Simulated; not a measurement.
**Band structure of AlCr2**

```
Al Cr
1.0
    -1.46539    1.46539    4.31284
     1.46539   -1.46539    4.31284
     1.46539    1.46539   -4.31284
Al Cr
1 2
Direct
  0.00000 0.00000 0.00000
  0.31549 0.31549 0.00000
  0.68451 0.68451 0.00000
```

Atoms are numbered in the order listed.

Conventional cell: a = 2.931 Å, b = 2.931 Å, c = 8.626 Å, α = 90.00°, β = 90.00°, γ = 90.00°. Around Al (atom 1) lie 10 Cr at 2.61 to 2.72 Å and 4 Al at 2.93 Å. Cr (atom 2) has 4 Cr at 2.36 Å and 4 Al at 2.61 Å as nearest neighbours.

The cell is the one relaxed in the Materials Project (mp-1699), not relaxed further here; entries there can be hypothetical.

Spin polarisation is left out, and whether a magnetic state lies lower isn't shown here.

All numbers below come from DFT, PBEsol, all-electron LAPW, scalar-relativistic.

The runs use a Γ-centred 16×16×16 k mesh, Fermi–Dirac smearing of 0.05 eV, basis error target 1 meV/atom, no spin polarisation.

Points in fractions of the reciprocal vectors of this cell: Γ (0, 0, 0), X (0, 0, 0.5), P (0.25, 0.25, 0.25), N (0, 0.5, 0), M (0.5, 0.5, -0.5), S (0.279, 0.721, -0.279), S0 (-0.279, 0.279, 0.279). The path joins them by straight lines in the order Γ–X–P–N–Γ–M–S–S0–Γ; legs that retrace an earlier one aren't tabulated. Energies are in eV from the Fermi level.

Question: Is there a gap?

Answer: none: with an odd electron count and no spin polarisation the bands can't all be full, a metal in this set-up (spin order or a larger cell could open a gap).

Question: List the levels between -5 and 1 eV at the symmetry points.

Answer: 
Γ: -4.00, -3.36, -2.28, -0.67, -0.03 (×2), 0.19 (×2), 0.28
X: -4.15, -3.19, -3.18, -2.50, -1.34, -0.74, -0.60, -0.43
P: -4.03, -3.39, -2.88 (×2), -1.26 (×2), -0.33, 0.95 (×2)
N: -3.29, -2.70, -1.54, -1.51, -1.05, 0.80
M: -3.56, -2.61, -0.63, -0.35 (×2), 0.73, 0.86 (×2)
S: -4.61, -3.50, -2.28, -1.99, -1.52, -1.46, 0.75
S0: -4.61, -3.50, -2.28, -1.99, -1.52, -1.46, 0.75

The run behind this (3 atoms in its input) needed 2.2 min of wall time on one thread (processor not recorded). The command was `dft run input.yaml --threads 1 --pin off --max-ram 4096MiB --backend cpu --events-out ev --progress --plain --runs-dir out`. The program was a development build.
